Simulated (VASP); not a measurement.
# AlAs (F-43m) in VASP: further runs

One crystal, AlAs, is run at these levels: PBE; tasks: G0W0 quasiparticle levels.

Everything below comes from runs of VASP 6.6.1. Logs are shortened: lines on timing, memory, paths and dates and some standing lists are left out, and cuts for length are marked.

### Step 1. The structure

The structure is cubic, space group F-43m (No. 216). Conventional cell: a = 5.661 Å, b = 5.661 Å, c = 5.661 Å, α = 90.00°, β = 90.00°, γ = 90.00°. Around As (site symmetry -43m) lie 4 Al at 2.45 Å. Al (site symmetry -43m) is surrounded by 4 As at 2.45 Å.

### Step 2. G0W0 quasiparticle levels, PBE

Contents of POSCAR:

```
AlAs
1.0
    0.0000000000      2.8304000000      2.8304000000
    2.8304000000      0.0000000000      2.8304000000
    2.8304000000      2.8304000000      0.0000000000
As Al
1 1
Direct
    0.7500000000      0.7500000000      0.7500000000
    0.0000000000      0.0000000000      0.0000000000
```

Contents of INCAR.step1:

```
  ALGO = Fast
  EDIFF = 1E-8
  ENCUT = 450
  GGA = PE
  ISMEAR = 0
  LASPH = True
  LCHARG = False
  LREAL = False
  LWAVE = True
  NELM = 80
  PREC = Accurate
  SIGMA = 0.01
```

Contents of INCAR.step2:

```
  ALGO = Exact
  EDIFF = 1E-8
  ENCUT = 450
  GGA = PE
  ISMEAR = 0
  ISTART = 1
  LASPH = True
  LCHARG = False
  LOPTICS = True
  LREAL = False
  LWAVE = True
  NBANDS = 58
  NELM = 1
  PREC = Accurate
  SIGMA = 0.01
```

Contents of INCAR.step3:

```
  ALGO = EVGW0
  EDIFF = 1E-8
  ENCUT = 450
  ENCUTGW = 100
  GGA = PE
  ISMEAR = 0
  ISTART = 1
  LASPH = True
  LCHARG = False
  LREAL = False
  LWAVE = False
  NBANDS = 58
  NBANDSGW = 12
  NELMGW = 1
  NOMEGA = 48
  PREC = Accurate
  PRECFOCK = Fast
  SIGMA = 0.01
```

Contents of KPOINTS:

```
k-points
0
Gamma
  3 3 3
```

Potentials or basis: VASP PAW PBE potentials, release 64 (As_GW, Al_GW).

Command:

```
$ cat potpaw_PBE.64/As_GW/POTCAR potpaw_PBE.64/Al_GW/POTCAR > POTCAR
$ cp INCAR.step1 INCAR
$ mpirun -np 1 vasp_std > vasp.out
$ cp INCAR.step2 INCAR
$ mpirun -np 1 vasp_std > vasp.out
$ cp INCAR.step3 INCAR
$ mpirun -np 1 vasp_std > vasp.out
```

OUTCAR:

```text
EDIFF = 1E-8
   ENCUT = 450
   ENCUTGW = 100
   GGA = PE
   ISMEAR = 0
   ISTART = 1
   LASPH = True
   LREAL = False
   NELMGW = 1
   PREC = Accurate
   PRECFOCK = Fast

 Found      4 irreducible k-points:

 Following reciprocal coordinates:
            Coordinates               Weight
  0.000000  0.000000  0.000000      1.000000
  0.333333  0.000000  0.000000      8.000000
  0.333333  0.333333  0.000000      6.000000
 -0.333333  0.333333  0.000000     12.000000
   k-points           NKPTS =      4   k-points in BZ     NKDIM =     27   number of bands    NBANDS=     58
   number of dos      NEDOS =    301   number of ions     NIONS =      2
   total plane-waves  NPLWV =  21952
   dimension x,y,z NGX =    28 NGY =   28 NGZ =   28
   dimension x,y,z NGXF=    56 NGYF=   56 NGZF=   56
   ions per type =               1   1
   NGX,Y,Z   is equivalent  to a cutoff of  11.63, 11.63, 11.63 a.u.
   NGXF,Y,Z  is equivalent  to a cutoff of  23.26, 23.26, 23.26 a.u.
 SYSTEM =  unknown system
   PREC   = accura    normal or accurate (medium, high low for compatibility)
   ISTART =      1    job   : 0-new  1-cont  2-samecut
   ICHARG =      0    charge: 1-file 2-atom 10-const
   ISPIN  =      1    spin polarized calculation?
   LNONCOLLINEAR =      F non collinear calculations
   LSORBIT =      F    spin-orbit coupling
   LASPH  =      T    aspherical Exc in radial PAW
   ENCUT  =  450.0 eV  33.07 Ry    5.75 a.u.   6.92  6.92  6.92*2*pi/ulx,y,z
   NELM   =     60;   NELMIN=  2; NELMDL=  0     # of ELM steps
   EDIFF  = 0.1E-07   stopping-criterion for ELM
   LREAL  =      F    real-space projection
   EDIFFG = 0.1E-06   stopping-criterion for IOM
   NSW    =      0    number of steps for IOM
   IBRION =     -1    ionic relax: 0-MD 1-quasi-New 2-CG
   NFREE  =      0    steps in history (QN), initial steepest desc. (CG)
   ISIF   =      0    stress and relaxation
   ISYM   =      3    0-nonsym 1-usesym 2-fastsym
   POTIM  = 0.5000    time-step for ionic-motion
   TEBEG  =    0.0;   TEEND  =   0.0 temperature during run
   PSTRESS=    0.0 pullay stress
   NELECT =       8.0000    total number of electrons
   NUPDOWN=      -1.0000    fix difference up-down
   EMIN   =  10.00;   EMAX   =-10.00  energy-range for DOS
   EFERMI =   0.00;   METHOD = LEGACY
   ISMEAR =     0;   SIGMA  =   0.01  broadening in eV -4-tet -1-fermi 0-gaus
   EFERMI_NEDOS =   21; number of points for ismear=-14 and -15
   IALGO  =     38    algorithm
   IMIX   =      4    mixing-type and parameters
     AMIX     =   0.40;   BMIX     =  1.00
     AMIX_MAG =   1.60;   BMIX_MAG =  1.00
  volume/ion in A,a.u.               =      22.67       153.02
  Fermi-wavevector in a.u.,A,eV,Ry     =   0.918150  1.735052 11.469706  0.843000
  Thomas-Fermi vector in A             =   2.043199
   LORBIT       =      0    0 simple, 1 ext, 2 COOP (PROOUT), +10 PAW based schemes
   GGA     = PE    functional components
   LHFCALC =     T    Hartree Fock is set to
   PRECFOCK=fast      Normal, Fast or Accurate (Low or Medium for compatibility)
   ENCUT4O =  -1.0   cutoff for four orbital integrals eV
   NKREDX  =     1    reduce k-point grid by
   NKREDY  =     1    reduce k-point grid by
   NKREDZ  =     1    reduce k-point grid by
   AEXX    =    1.0000 exact exchange contribution
   HFSCREEN=    0.0000 screening length (either q_TF or 0.3 A-1)
   HFSCREENC=   0.0000 screening length for correlation (either q_TF or 0.3 A-1)
   ENCUTFOCK=  -1.0 apply spherical cutoff to Coloumb kernel
   IVDW    =     0    specifies the selected vdW correction
   LEPSILON=     F    determine dielectric tensor
   LRPA    =     F    only Hartree local field effects (RPA)
   LRPAFORCE           =     F    calculate RPA forces
   ENCUTGW             = 100.0    cutoff for response function in eV
   ENCUTGWSOFT         =  80.0    soft cutoff for Coulomb kernel in GW response function in eV
   ENCUTLF             =  -1.0    cutoff for local field effects
   NELMGW              =     1    number of iterations in solving QP/BSE equation
   NELMHF              =     1    number of iterations in the inner HF iteration
   NKREDLFX            =     1    NKREDLFY  =   1   NKREDLFZ  =   1
 non-spin polarized calculation
 Gauss-broadening in eV      SIGMA  =   0.01
  energy-cutoff  :      450.00
  volume of cell :       45.35
 maximum number of plane-waves:      1002
  NGX = 16; NGY = 16; NGZ = 16
   NGX = 13   NGY = 13   NGZ = 13
 maximum number of plane-waves:       113
 NGX is ok and might be reduce to    14

 QP shifts <psi_nk| G(iteration)W_0 |psi_nk>: iteration 1
 for sc-GW calculations column KS-energies equals QP-energies in previous step
 and V_xc(KS)=  KS-energies - (<T + V_ion + V_H > + <T+V_H+V_ion>^1  + <V_x>^1)

 k-point   1 :       0.0000    0.0000    0.0000
  band No.  KS-energies  QP-energies   sigma(KS)   V_xc(KS)     V^pw_x(r,r')   Z            occupation Imag(sigma)

      1      -8.3335      -8.8113     -11.5342     -10.8836     -17.8583       0.7344       2.0000       1.2562
      2       3.5352       3.1611     -11.7803     -11.2966     -13.6193       0.7734       2.0000       0.0702
      3       3.5352       3.1611     -11.7803     -11.2966     -13.6193       0.7734       2.0000       0.0702
      4       3.5352       3.1611     -11.7803     -11.2966     -13.6193       0.7734       2.0000       0.0702
      5       5.5669       6.1461      -9.1686      -9.9194      -5.1830       0.7714       0.0000      -0.0884
      6       7.7457       8.0480      -8.7292      -9.1275      -4.4303       0.7589       0.0000      -0.1118
      7       7.7457       8.0480      -8.7292      -9.1275      -4.4303       0.7589       0.0000      -0.1118
      8       7.7457       8.0480      -8.7292      -9.1275      -4.4303       0.7589       0.0000      -0.1118
      9      12.3652      12.3618      -7.4427      -7.4384      -2.1530       0.7912       0.0000      -0.3529
     10      12.4762      12.7872      -8.6591      -9.0745      -3.6484       0.7485       0.0000      -0.2117
     11      12.4762      12.7872      -8.6591      -9.0745      -3.6484       0.7485       0.0000      -0.2117
     12      14.9039      14.9168      -7.5479      -7.5650      -1.9594       0.7571       0.0000      -0.5374

 k-point   2 :       0.3333    0.0000    0.0000
  band No.  KS-energies  QP-energies   sigma(KS)   V_xc(KS)     V^pw_x(r,r')   Z            occupation Imag(sigma)
[... 33 lines left out ...]
      1      -6.4707      -6.7472     -12.1347     -11.7396     -17.8755       0.6997       2.0000       0.8458
      2      -1.5717      -2.1240     -10.7342      -9.9715     -13.9439       0.7242       2.0000       0.2229
      3      -0.0239      -0.5936     -10.4185      -9.6573     -12.8616       0.7485       2.0000       0.1362
      4       1.9771       1.5027     -11.2760     -10.6486     -13.3800       0.7561       2.0000       0.0882
      5       6.0685       6.2348      -8.1295      -8.3442      -4.1209       0.7748       0.0000      -0.0888
      6       9.8457      10.1490      -9.0413      -9.4415      -4.5482       0.7578       0.0000      -0.1701
      7      10.7797      11.1173      -8.8625      -9.3165      -3.8466       0.7436       0.0000      -0.2360
      8      11.0997      11.4871      -9.0329      -9.5561      -3.9735       0.7403       0.0000      -0.2437
      9      11.4261      11.7414      -8.8439      -9.2668      -3.8189       0.7456       0.0000      -0.2412
     10      12.3724      12.6024      -8.5598      -8.8635      -3.5306       0.7571       0.0000      -0.2652
     11      17.8105      17.9099      -7.8876      -8.0199      -2.0343       0.7510       0.0000      -0.6919
     12      18.2421      18.3340      -8.0258      -8.1484      -2.0993       0.7492       0.0000      -0.7589
```

OUTCAR.step1:

```text
EDIFF = 1E-8
   ENCUT = 450
   GGA = PE
   ISMEAR = 0
   LASPH = True
[... 151 lines left out ...]
 -----------------------------------------------------------------------------------
      4.24560      4.24560      4.24560        -0.000000     -0.000000     -0.000000
      0.00000      0.00000      0.00000         0.000000      0.000000      0.000000
 -----------------------------------------------------------------------------------
    total drift:                                0.000000      0.000000      0.000000

  FREE ENERGIE OF THE ION-ELECTRON SYSTEM (eV)
  ---------------------------------------------------
  free  energy   TOTEN  =        -8.9526344045 eV

  energy  without entropy=       -8.9526344045  energy(sigma->0) =       -8.95263440
```

OUTCAR.step2:

```text
EDIFF = 1E-8
   ENCUT = 450
   GGA = PE
   ISMEAR = 0
[... 517 lines left out ...]
  --------------------------------------------------------------------------------------------------------------
     0.00000    23.47613    23.47613    23.47613    -0.00000    -0.00000     0.00000
     0.83240    25.40875    25.40875    25.40875    -0.00000    -0.00000     0.00000
     1.66480    37.35095    37.35095    37.35095    -0.00000    -0.00000     0.00000
     2.49720    33.12336    33.12336    33.12336    -0.00000    -0.00000     0.00000
     3.32960    -6.02317    -6.02317    -6.02317    -0.00000    -0.00000     0.00000
     4.16200   -39.31345   -39.31345   -39.31345     0.00000     0.00000    -0.00000
[... 92 lines left out ...]
    81.57528     0.94766     0.94766     0.94766     0.00000     0.00000    -0.00000
    82.40768     0.94874     0.94874     0.94874     0.00000     0.00000    -0.00000
```

Wall time 12 s (1 thread of Intel Xeon 6975P-C (Granite Rapids), shared host); peak memory 0.28 GiB.

The run converged, but some of its settings lie outside the range that counts as converged, so its numbers aren't taken as properties of the crystal.

What came out:

```
Band gap on the k mesh, mean-field level : 1.92 eV, indirect (least direct gap 2.03 eV)
Quasiparticle gap                        : 2.42 eV
Least direct quasiparticle gap           : 2.98 eV
```

Caveat: the k mesh is coarse (spacing up to 0.64 Å⁻¹), so the values aren't converged; bands, screening cutoff and mesh are small and nothing is extrapolated, so the quasiparticle values aren't converged; an odd mesh through Γ misses points on the zone boundary, where band edges often lie.

### Step 3. G0W0 quasiparticle levels, PBE

POSCAR is that of step 2.

INCAR.step1 is that of step 2.

INCAR.step2: that of step 2 with these lines changed.

```diff
@@ -11,3 +11,3 @@
   LWAVE = True
-  NBANDS = 58
+  NBANDS = 31
   NELM = 1
```

INCAR.step3: that of step 2 with these lines changed.

```diff
@@ -3,3 +3,3 @@
   ENCUT = 450
-  ENCUTGW = 100
+  ENCUTGW = 260
   GGA = PE
@@ -11,3 +11,3 @@
   LWAVE = False
-  NBANDS = 58
+  NBANDS = 31
   NBANDSGW = 12
```

KPOINTS is that of step 2.

Potentials or basis: VASP PAW PBE potentials, release 64 (As_GW, Al_GW).

Command:

```
$ cat potpaw_PBE.64/As_GW/POTCAR potpaw_PBE.64/Al_GW/POTCAR > POTCAR
$ cp INCAR.step1 INCAR
$ mpirun -np 1 vasp_std > vasp.out
$ cp INCAR.step2 INCAR
$ mpirun -np 1 vasp_std > vasp.out
$ cp INCAR.step3 INCAR
$ mpirun -np 1 vasp_std > vasp.out
```

OUTCAR:

```text
EDIFF = 1E-8
   ENCUT = 450
   ENCUTGW = 260
   GGA = PE
   ISMEAR = 0
   ISTART = 1
   LASPH = True
   LREAL = False
   NELMGW = 1
   PREC = Accurate
   PRECFOCK = Fast

 Found      4 irreducible k-points:

 Following reciprocal coordinates:
            Coordinates               Weight
  0.000000  0.000000  0.000000      1.000000
  0.333333  0.000000  0.000000      8.000000
  0.333333  0.333333  0.000000      6.000000
 -0.333333  0.333333  0.000000     12.000000
   k-points           NKPTS =      4   k-points in BZ     NKDIM =     27   number of bands    NBANDS=     31
   number of dos      NEDOS =    301   number of ions     NIONS =      2
   total plane-waves  NPLWV =  21952
   dimension x,y,z NGX =    28 NGY =   28 NGZ =   28
   dimension x,y,z NGXF=    56 NGYF=   56 NGZF=   56
   ions per type =               1   1
   NGX,Y,Z   is equivalent  to a cutoff of  11.63, 11.63, 11.63 a.u.
   NGXF,Y,Z  is equivalent  to a cutoff of  23.26, 23.26, 23.26 a.u.
 SYSTEM =  unknown system
   PREC   = accura    normal or accurate (medium, high low for compatibility)
   ISTART =      1    job   : 0-new  1-cont  2-samecut
   ICHARG =      0    charge: 1-file 2-atom 10-const
   ISPIN  =      1    spin polarized calculation?
   LNONCOLLINEAR =      F non collinear calculations
   LSORBIT =      F    spin-orbit coupling
   LASPH  =      T    aspherical Exc in radial PAW
   ENCUT  =  450.0 eV  33.07 Ry    5.75 a.u.   6.92  6.92  6.92*2*pi/ulx,y,z
   NELM   =     60;   NELMIN=  2; NELMDL=  0     # of ELM steps
   EDIFF  = 0.1E-07   stopping-criterion for ELM
   LREAL  =      F    real-space projection
   EDIFFG = 0.1E-06   stopping-criterion for IOM
   NSW    =      0    number of steps for IOM
   IBRION =     -1    ionic relax: 0-MD 1-quasi-New 2-CG
   NFREE  =      0    steps in history (QN), initial steepest desc. (CG)
   ISIF   =      0    stress and relaxation
   ISYM   =      3    0-nonsym 1-usesym 2-fastsym
   POTIM  = 0.5000    time-step for ionic-motion
   TEBEG  =    0.0;   TEEND  =   0.0 temperature during run
   PSTRESS=    0.0 pullay stress
   NELECT =       8.0000    total number of electrons
   NUPDOWN=      -1.0000    fix difference up-down
   EMIN   =  10.00;   EMAX   =-10.00  energy-range for DOS
   EFERMI =   0.00;   METHOD = LEGACY
   ISMEAR =     0;   SIGMA  =   0.01  broadening in eV -4-tet -1-fermi 0-gaus
   EFERMI_NEDOS =   21; number of points for ismear=-14 and -15
   IALGO  =     38    algorithm
   IMIX   =      4    mixing-type and parameters
     AMIX     =   0.40;   BMIX     =  1.00
     AMIX_MAG =   1.60;   BMIX_MAG =  1.00
  volume/ion in A,a.u.               =      22.67       153.02
  Fermi-wavevector in a.u.,A,eV,Ry     =   0.918150  1.735052 11.469706  0.843000
  Thomas-Fermi vector in A             =   2.043199
   LORBIT       =      0    0 simple, 1 ext, 2 COOP (PROOUT), +10 PAW based schemes
   GGA     = PE    functional components
   LHFCALC =     T    Hartree Fock is set to
   PRECFOCK=fast      Normal, Fast or Accurate (Low or Medium for compatibility)
   ENCUT4O =  -1.0   cutoff for four orbital integrals eV
   NKREDX  =     1    reduce k-point grid by
   NKREDY  =     1    reduce k-point grid by
   NKREDZ  =     1    reduce k-point grid by
   AEXX    =    1.0000 exact exchange contribution
   HFSCREEN=    0.0000 screening length (either q_TF or 0.3 A-1)
   HFSCREENC=   0.0000 screening length for correlation (either q_TF or 0.3 A-1)
   ENCUTFOCK=  -1.0 apply spherical cutoff to Coloumb kernel
   IVDW    =     0    specifies the selected vdW correction
   LEPSILON=     F    determine dielectric tensor
   LRPA    =     F    only Hartree local field effects (RPA)
   LRPAFORCE           =     F    calculate RPA forces
   ENCUTGW             = 260.0    cutoff for response function in eV
   ENCUTGWSOFT         = 208.0    soft cutoff for Coulomb kernel in GW response function in eV
   ENCUTLF             =  -1.0    cutoff for local field effects
   NELMGW              =     1    number of iterations in solving QP/BSE equation
   NELMHF              =     1    number of iterations in the inner HF iteration
   NKREDLFX            =     1    NKREDLFY  =   1   NKREDLFZ  =   1
 non-spin polarized calculation
 Gauss-broadening in eV      SIGMA  =   0.01
  energy-cutoff  :      450.00
  volume of cell :       45.35
 maximum number of plane-waves:      1002
  NGX = 16; NGY = 16; NGZ = 16
   NGX = 13   NGY = 13   NGZ = 13
 maximum number of plane-waves:       432

 QP shifts <psi_nk| G(iteration)W_0 |psi_nk>: iteration 1
 for sc-GW calculations column KS-energies equals QP-energies in previous step
 and V_xc(KS)=  KS-energies - (<T + V_ion + V_H > + <T+V_H+V_ion>^1  + <V_x>^1)

 k-point   1 :       0.0000    0.0000    0.0000
  band No.  KS-energies  QP-energies   sigma(KS)   V_xc(KS)     V^pw_x(r,r')   Z            occupation Imag(sigma)

      1      -8.3335      -8.6277     -11.2834     -10.8836     -17.8583       0.7358       2.0000       1.2743
      2       3.5352       3.4105     -11.4571     -11.2966     -13.6193       0.7767       2.0000       0.0846
      3       3.5352       3.4105     -11.4571     -11.2966     -13.6193       0.7767       2.0000       0.0846
      4       3.5352       3.4105     -11.4571     -11.2966     -13.6193       0.7767       2.0000       0.0846
      5       5.5669       6.3491      -8.9064      -9.9194      -5.1830       0.7721       0.0000      -0.0853
      6       7.7457       8.2627      -8.4474      -9.1275      -4.4303       0.7601       0.0000      -0.1082
      7       7.7457       8.2627      -8.4474      -9.1275      -4.4303       0.7601       0.0000      -0.1082
      8       7.7457       8.2627      -8.4474      -9.1275      -4.4303       0.7601       0.0000      -0.1082
      9      12.3652      12.5587      -7.1944      -7.4384      -2.1530       0.7927       0.0000      -0.3548
     10      12.4762      13.0794      -8.2727      -9.0745      -3.6484       0.7523       0.0000      -0.2137
     11      12.4762      13.0794      -8.2727      -9.0745      -3.6484       0.7523       0.0000      -0.2137
     12      14.9039      15.1734      -7.2116      -7.5650      -1.9594       0.7625       0.0000      -0.5440
[... 36 lines left out ...]
      1      -6.4707      -6.5536     -11.8581     -11.7396     -17.8755       0.6995       2.0000       0.8600
      2      -1.5717      -1.9585     -10.5050      -9.9715     -13.9439       0.7250       2.0000       0.2319
      3      -0.0239      -0.4145     -10.1775      -9.6573     -12.8616       0.7509       2.0000       0.1495
      4       1.9771       1.7191     -10.9901     -10.6486     -13.3800       0.7556       2.0000       0.1036
      5       6.0685       6.4226      -7.8871      -8.3442      -4.1209       0.7747       0.0000      -0.0867
      6       9.8457      10.3934      -8.7246      -9.4415      -4.5482       0.7641       0.0000      -0.1733
      7      10.7797      11.3644      -8.5353      -9.3165      -3.8466       0.7484       0.0000      -0.2398
      8      11.0997      11.7349      -8.7068      -9.5561      -3.9735       0.7478       0.0000      -0.2512
      9      11.4261      11.9874      -8.5185      -9.2668      -3.8189       0.7501       0.0000      -0.2478
     10      12.3724      12.8782      -8.1998      -8.8635      -3.5306       0.7621       0.0000      -0.2749
     11      17.8105      18.2129      -7.4876      -8.0199      -2.0343       0.7558       0.0000      -0.6970
     12      18.2421      18.6431      -7.6204      -8.1484      -2.0993       0.7595       0.0000      -0.7658
```

OUTCAR.step1:

```text
EDIFF = 1E-8
   ENCUT = 450
   GGA = PE
   ISMEAR = 0
   LASPH = True
[... 151 lines left out ...]
 -----------------------------------------------------------------------------------
      4.24560      4.24560      4.24560        -0.000000     -0.000000     -0.000000
      0.00000      0.00000      0.00000         0.000000      0.000000      0.000000
 -----------------------------------------------------------------------------------
    total drift:                                0.000000      0.000000      0.000000

  FREE ENERGIE OF THE ION-ELECTRON SYSTEM (eV)
  ---------------------------------------------------
  free  energy   TOTEN  =        -8.9526344045 eV

  energy  without entropy=       -8.9526344045  energy(sigma->0) =       -8.95263440
```

It took 21 s on 1 thread of Intel Xeon 6975P-C (Granite Rapids), shared host; peak memory 0.43 GiB.

The run converged, but some of its settings lie outside the range that counts as converged, so its numbers aren't taken as properties of the crystal.

What came out:

```yaml
Band_gap_on_the_k_mesh_mean-field_level: 1.92 eV, indirect (least direct gap 2.03 eV)
Quasiparticle_gap: 2.34 eV
Least_direct_quasiparticle_gap: 2.94 eV
```

Caveat: the k mesh is coarse (spacing up to 0.64 Å⁻¹), so the values aren't converged; bands, screening cutoff and mesh are small and nothing is extrapolated, so the quasiparticle values aren't converged; an odd mesh through Γ misses points on the zone boundary, where band edges often lie.
